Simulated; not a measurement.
In:

```
In
1.0
     3.36384    0.00000    0.00000
    -1.68192    2.91317    0.00000
     0.00000    0.00000   10.79971
In
4
Direct
  0.66667 0.33333 0.75000
  0.00000 0.00000 0.50000
  0.33333 0.66667 0.25000
  0.00000 0.00000 0.00000
```

This isn't the form of In at room conditions, which is tetragonal.

Base run:

| Property | Result |
| --- | --- |
| Program | unnamed code |
| Functional | r2SCAN |
| Potentials or basis | all-electron LAPW, scalar-relativistic |
| Cutoff | 155 eV (chosen from the basis error) |
| Basis error allowed | 0.002 eV/atom |
| k mesh | 9 × 9 × 3 |
| Occupations | fermi-dirac, width 0.05 eV |
| Spin | no spin polarisation |

Its results: pressure -0.2 GPa.

Task: The run is repeated on the same cell with these changes: functional from r2SCAN to PBEsol. What comes out?

Result: Pressure -1.3 GPa.

Wall times with 4 atoms in the input: PBEsol band structure, 18 s; r2SCAN band structure, 21 s. They ran on 2 threads of Arm Neoverse V1. This isn't a like-for-like benchmark. The hosts were shared with other jobs. The program was a development build.
